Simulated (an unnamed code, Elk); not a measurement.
## Response properties of NaCl (Fm-3m)

Conventional cell: a = 5.602 Å, b = 5.602 Å, c = 5.602 Å, α = 90.00°, β = 90.00°, γ = 90.00°. Na (atom 1) has 6 Cl at 2.80 Å as nearest neighbours. Around Cl (atom 2) lie 6 Na at 2.80 Å.

The unnamed code runs use the cell relaxed by PAW under their functional, Elk runs the cell as listed.

Problem. What are its gap and electron mass? (PBEsol, all-electron LAPW in the unnamed code, scalar-relativistic; a = 5.602 Å; k mesh 8×8×8, fixed occupations, basis error target 1 meV/atom)

Solution. Kohn-Sham band edges (the gap between refined extrema, the direct gap on the fine mesh): gap = 5.01 eV, least direct gap = 5.01 eV, electron conductivity mass = 0.388 mₑ, ε∞ without local fields (PAW) = 2.83.

Problem. How far does TB-mBJ open the gap? (TB-mBJ, all-electron APW+lo in Elk 11.2.3 with local patches, scalar-relativistic; a = 5.620 Å; k mesh 16×16×16, Fermi-Dirac smearing of 0.027 eV, RKmax 7.5; semilocal: LDA on 16×16×16)

Solution. Kohn-Sham gaps on a k mesh: semilocal gap = 4.74 eV, TB-mBJ gap = 8.35 eV, c = 1.41.

Problem. How stiff is it? (PBEsol, all-electron LAPW in the unnamed code, scalar-relativistic; a = 5.602 Å; k mesh 8×8×8, strains of ±0.003, fixed occupations, basis error target 1 meV/atom)

Solution. Elastic moduli (Hill averages, relaxed ions; θ_D from sound speeds over directions): B = 25.9 GPa, G = 15.4 GPa, C11 = 54.9 GPa, C44 = 12.1 GPa, ν = 0.252, θ_D = 309 K.

Problem. How does it vibrate? (PBEsol, all-electron LAPW in the unnamed code, scalar-relativistic; a = 5.602 Å; k mesh 6×6×6, fixed occupations, basis error target 0.5 meV/atom; q mesh 2×2×2)

Solution. Harmonic phonons by finite displacements (no LO-TO term; negative means unstable): highest mode = 216 cm⁻¹, lowest at L = 115 cm⁻¹, lowest at X = 81.2 cm⁻¹, highest at Γ = 167 cm⁻¹.

Problem. How does it screen a field? (PBEsol, PAW on the unnamed code's default frozen-core files (fitted under PBE), scalar-relativistic; a = 5.602 Å; k mesh 6×6×6, fixed occupations, cutoff 420 eV)

Solution. Dielectric response and Born charges by linear response (direction means): ε∞ = 2.57, largest |Z*| = 1.09 e, ε₀ = 6.0.

Problem. How much do local fields and the kernel change ε∞?

Solution. From 2.83 (independent particles) to 2.57 (linear response), -9 %. The two sums use different k meshes, so a part of a few per cent can be the mesh's.

Limits of these numbers: semilocal gaps are low, and light masses and ε∞ follow the gap (band edges); the listed cell is idealised, measured hot or off later refinements (TB-mBJ); TB-mBJ has no energy functional, levels alone carry meaning (TB-mBJ); frozen-core PAW files fitted under PBE, their cores solved anew for the functional of the run (field response); zone-boundary modes aren't tested (field response); semilocal gaps are low, so ε∞ comes out large.

Timing (wall time, on various Arm Neoverse processors): PBEsol phonon run in the unnamed code (2 runs), 7.4 to 39 s each on 2 threads; PBEsol band structure in the unnamed code (2 runs, 2 atoms), 20 to 41 s each on one thread; PBEsol elastic-constant run in the unnamed code (2 atoms), 54 s on one thread. The times give a sense of scale, and aren't a controlled comparison. The hosts were shared, and the unnamed code was a development build.
